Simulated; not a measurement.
CH2O on a (110) slab of AgCl (Fm-3m (No. 225)), 4 planes, outer planes AgCl (top) and AgCl (bottom), 1 a cell of 44.5 Å², relaxed and still whole (its atoms last):

```yaml
crystal:
  lattice:
    - [7.93663, 0.00000, 0.00000]
    - [0.00000, 5.61205, 0.00000]
    - [0.00000, 0.00000, 25.71417]
  atoms:
    - { symbol: Ag, position: [0.25000, 0.00000, 0.31111] }
    - { symbol: Ag, position: [0.75000, 0.00000, 0.31111] }
    - { symbol: Cl, position: [0.25000, 0.50000, 0.31111] }
    - { symbol: Cl, position: [0.75000, 0.50000, 0.31111] }
    - { symbol: Ag, position: [0.50000, 0.50000, 0.38827] }
    - { symbol: Ag, position: [0.00000, 0.50000, 0.38827] }
    - { symbol: Cl, position: [0.50000, 0.00000, 0.38827] }
    - { symbol: Cl, position: [0.00000, 0.00000, 0.38827] }
    - { symbol: Ag, position: [0.75055, 0.82995, 0.52915] }
    - { symbol: Ag, position: [0.25711, 0.98547, 0.45869] }
    - { symbol: Cl, position: [0.78316, 0.49387, 0.47023] }
    - { symbol: Cl, position: [0.29738, 0.49594, 0.47391] }
    - { symbol: Ag, position: [0.02043, 0.44967, 0.54286] }
    - { symbol: Ag, position: [0.48284, 0.26753, 0.53021] }
    - { symbol: Cl, position: [0.08914, 0.98820, 0.54409] }
    - { symbol: Cl, position: [0.63115, 0.06922, 0.59854] }
    - { symbol: C, position: [0.99177, 0.69297, 0.66030] }
    - { symbol: O, position: [0.01071, 0.50577, 0.63708] }
    - { symbol: H, position: [0.98241, 0.86633, 0.63989] }
    - { symbol: H, position: [0.98393, 0.69291, 0.70349] }
```

The calculation used DFT PBE, scalar-relativistic, plane waves, PAW. Settings: cutoff 420 eV, Γ-centred mesh 2×3×1 on the computed 20-atom cell, Gaussian smearing of 0.05 eV; no spin polarisation. A dipole correction removes the field between periodic images along c.

It binds with 0.54 eV a molecule against the clean slab and the free molecule (no zero-point or thermal terms); its shortest contact is O–Ag 2.44 Å. Take first-order desorption with no barrier to adsorption, no reaction on the face and an assumed prefactor of 10^13 s⁻¹.

Problem. How long does a molecule stay at 300 K?

Solution. τ = ν⁻¹·exp(E/k_BT) with k_BT = 0.0259 eV: E/k_BT = 20.9, so τ ≈ 1×10^-4 s. At about one hit a site a second (10⁻⁶ mbar) the coverage is near τ × 1 s⁻¹, so a layer needs roughly 8×10^-3 mbar.

Problem. Where does its peak lie in a desorption experiment heated at 5 K/s?

Solution. The peak obeys E/(k_B·T_p²) = (ν/β)·exp(−E/k_BT_p). Solving gives T_p ≈ 207 K (E/k_BT_p = 30.2). An error of 0.1 eV in E moves it by about 38 K, and larger molecules have larger prefactors, which lowers it.

Problem. Is this physisorption or chemisorption?

Solution. The tightest contact, O–Ag 2.44 Å, is 1.16 times the sum of covalent radii, and deformation and lateral interaction add up to -0.18 eV; about 0.04 e cross the plane between them. It lies between the two: closer or more distorted than a van der Waals contact, longer than a covalent bond.

The clean reference is an ideal cut relaxed in this small cell. Real faces with dangling bonds reconstruct or are passivated, and a lower clean face would weaken the binding, shorten τ and lower T_p.

This functional has no dispersion correction, so weak binding is underestimated.

Wall-clock times, where recorded: PBE cell relaxation (2 atoms), 1.6 s; PBE single point (3 runs, 4 to 20 atoms), 2.9 to 25 s each; PBE relaxation (5 runs, 4 to 20 atoms), 17 s to 37 min each. They ran on 4 threads of various AMD EPYC and Arm Neoverse processors. Launch command of the longest: `dft run input.yaml --threads 4 --pin off --max-ram 10240MiB --backend cpu --events-out ev --progress --plain --runs-dir out`. This isn't a like-for-like benchmark. The hosts were shared, so the times are rough. The program was a development build.
